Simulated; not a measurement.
# TiPd (Pm-3m): equation of state

Aim: energy against volume of TiPd in PBEsol, for its equilibrium volume and stiffness.

Everything below comes from runs of the program. Logs are shortened: lines on timing, memory, paths and dates and some standing lists are left out, and cuts for length are marked.

## 1. The structure

The structure is cubic, space group Pm-3m (No. 221). The conventional cell has a = 3.180 Å, b = 3.180 Å, c = 3.180 Å, α = 90.00°, β = 90.00°, γ = 90.00°. Pd (site symmetry m-3m) is surrounded by 8 Ti at 2.75 Å. Ti (site symmetry m-3m) has 8 Pd at 2.75 Å as nearest neighbours.

## 2. Equation of state, PBEsol

Potentials or basis: all-electron LAPW, scalar-relativistic.

This step only gathers the single runs of the series.

Results:

```yaml
Equilibrium_volume: 15.38 Å³/atom
Bulk_modulus: 171 GPa
Pressure_derivative_of_the_bulk_modulus: 4.6
```

Energy against volume, from the lowest point:
```tsv
volume (Å³/atom)	energy (meV/atom)
15.114	2.35
15.436	0.00
15.757	4.66
16.079	15.56
16.400	32.03
16.722	53.44
17.043	79.24
```

Cost: the PBEsol equation of state behind this (2 atoms in its input) took 2.4 min (wall time) on one thread of Arm Neoverse N1. The host was shared with other jobs. The program was a development build.
